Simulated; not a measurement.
## Swapping elements in the structure of Y

All numbers below come from DFT PBEsol, scalar-relativistic, plane waves, PAW. (420 eV cutoff, 14×14×14 k-mesh, Gaussian smearing of 0.10 eV, no spin polarisation)

The relaxed crystal:

```cif
data_structure
_symmetry_space_group_name_H-M 'P 1'
_symmetry_Int_Tables_number 1
_cell_length_a 3.5192
_cell_length_b 3.5192
_cell_length_c 3.5192
_cell_angle_alpha 60.000
_cell_angle_beta 60.000
_cell_angle_gamma 60.000
_cell_volume 30.82
loop_
_atom_site_label
_atom_site_type_symbol
_atom_site_fract_x
_atom_site_fract_y
_atom_site_fract_z
_atom_site_occupancy
Y1 Y 0.00000 0.00000 0.00000 1
```

Each substitution replaces an element on all its sites; cell and atoms are then relaxed within the symmetry of the start. The crystals needn't be the stable forms of their compositions. Mesh and smearing follow each crystal's size and gap, and collinear spin was kept, from parallel moments, in Fe alone; the others ran without spin polarisation.

Energies of formation count from the elements' standard states in the same functional (gases as molecules, bromine and mercury as crystals, carbon as graphite, phosphorus as black phosphorus), at zero temperature and without zero-point motion.

A cell with an odd number of electrons and no spin polarisation is a metal by construction and may be lower with spin. Spin-orbit coupling is left out, which matters for the bands and energies of heavy elements.

(1) Rank these by volume per atom, smallest first.
A. Sr (Y→Sr)
B. Fe (Y→Fe)
C. Y (the start)
D. Cr (Y→Cr)
E. Sb (Y→Sb)
F. V (Y→V)

(2) Rank them by formation energy in this structure, most negative first. Some lie within 10 meV/atom of each other, which is a tie at this accuracy.
A. Cr (Y→Cr)
B. Sr (Y→Sr)
C. Fe (Y→Fe)
D. Sb (Y→Sb)
E. V (Y→V)
F. Y (the start)

Results:

(1) B (9.88 Å³), D (11.45 Å³), F (13.39 Å³), E (26.18 Å³), C (30.82 Å³), A (51.59 Å³).

(2) B (0.000 eV/atom), F (0.020 eV/atom), C (0.058 eV/atom), E (0.266 eV/atom), D (0.270 eV/atom), A (0.410 eV/atom).

Run times: 12 of the runs behind this needed 1.5 to 25 s of wall time each (median 5.2 s), on 1 to 4 threads of Arm Neoverse V2 (where recorded). Launch command of the longest: `dft run input.yaml --threads 1 --pin off --max-ram 2560MiB --backend cpu --events-out ev --progress --plain --runs-dir out`. Some hosts were shared, so the times are rough. The program was a development build.
